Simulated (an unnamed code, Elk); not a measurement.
## Core levels of GaIr

```
Ga Ir
1.0
     3.02850    0.00000    0.00000
     0.00000    3.02850    0.00000
     0.00000    0.00000    3.02850
Ga Ir
1 1
Direct
  0.00000 0.00000 0.00000
  0.50000 0.50000 0.50000
```

Atom numbers follow the list: Ga1, Ir2.

Structure from Materials Project entry mp-11388 (possibly hypothetical), not relaxed further.

The calculation used DFT, PBE, all-electron APW+lo, Dirac cores, scalar-relativistic bands (Elk 11.2.3 with local patches).

Settings: a Γ-centred 11×11×11 k mesh, Fermi–Dirac smearing of 0.0816 eV, R·Kmax = 8 on the mean sphere radius, lmax = 10, no spin polarisation; the unnamed code's LAPW agrees with Elk's plain run of this crystal in finding no gap (where the two part, Elk's levels and gaps are left out).

Levels are Kohn–Sham eigenvalues in eV below the Fermi level. Cores are solved by the Dirac equation on point nuclei, without Breit or QED terms; the bands are scalar-relativistic. These are initial-state values: measured binding energies are usually larger (except deep s levels of the heaviest atoms), while splittings and shifts carry over better.

Ga1 (sphere radius 2.10 bohr, 29.09 e inside): 1s 10223.1, 2s 1257.87, 2p1/2 1113.02, 2p3/2 1085.36, 3s 144.23, 3p1/2 97.43, 3p3/2 93.81
Ir2 (sphere radius 2.45 bohr, 75.35 e inside): 1s 76017.3, 2s 13283.9, 2p1/2 12723.1, 2p3/2 11095.3, 3s 3103.0, 3p1/2 2852.1, 3p3/2 2495.6, 3d3/2 2077.6, 3d5/2 2000.6, 4s 657.92, 4p1/2 552.12, 4p3/2 467.81, 4d3/2 294.58, 4d5/2 278.93, 5s 92.52

Question: What are the spin–orbit splittings of the core shells of Ir2?

Answer: 2p 1627.8 eV, 3p 356.5 eV, 3d 77.0 eV, 4p 84.3 eV, 4d 15.6 eV.

Shifts from these values (positive: deeper below the Fermi level) under changes of the run:

| change | Ga1 1s (eV) | Ga1 3p3/2 (eV) | Ir2 1s (eV) | Ir2 5s (eV) |
| --- | --- | --- | --- | --- |
| functional AM05 | -17.90 | -0.34 | -58.26 | +0.06 |
| functional PBEsol | -8.88 | -0.25 | -27.24 | +0.01 |
| volume scaled by 1.03 | -0.07 | -0.09 | -0.07 | -0.10 |
| volume scaled by 0.9405 | +0.15 | +0.20 | +0.15 | +0.21 |

Wall-clock times with 2 atoms in the input: unnamed code, 21 s, on one thread of Arm Neoverse V1 (where recorded). The unnamed code was a development build.
